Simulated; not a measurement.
BaO2:

```xyz
3
Lattice="-1.9008 1.9008 3.3893 1.9008 -1.9008 3.3893 1.9008 1.9008 -3.3893" Properties=species:S:1:pos:R:3 pbc="T T T"
Ba    0.0000    0.0000    0.0000
O     0.0000    0.0000    4.1302
O     0.0000    0.0000    2.6484
```

Base run:

| Quantity | Value |
| --- | --- |
| Program | unnamed code |
| Functional | LDA |
| Potentials or basis | built-in PAW |
| Cutoff | 420 eV (not typed: the program's choice for these potentials) |
| k mesh | 10 × 10 × 10 |
| Occupations | fermi-dirac, width 0.05 eV |
| Spin | no spin polarisation |

Its results: band gap on the k mesh 2.05 eV, direct; pressure -5.2 GPa; largest force 0.576 eV/Å.

Problem. The run is repeated on the same cell with these changes: functional from LDA to RPBE. What comes out?

Solution. Band gap on the k mesh 2.41 eV, direct; pressure 6.4 GPa; largest force 0.246 eV/Å.

RPBE binds less tightly than LDA, so the same cell stands under more pressure.

Caveats: spin-orbit coupling is left out, which moves the levels of the heavy elements; the PAW data sets come from PBE, with cores solved anew for the run's functional, which leaves a small shift of forces and pressure.

Wall time of the runs with 3 atoms in the input: LDA band structure, 6.3 s; RPBE band structure, 6.4 s. They ran on one thread of Intel Xeon at 2.3 GHz. Each time covers all that its run computed. The hosts were shared, and the program was a development build.
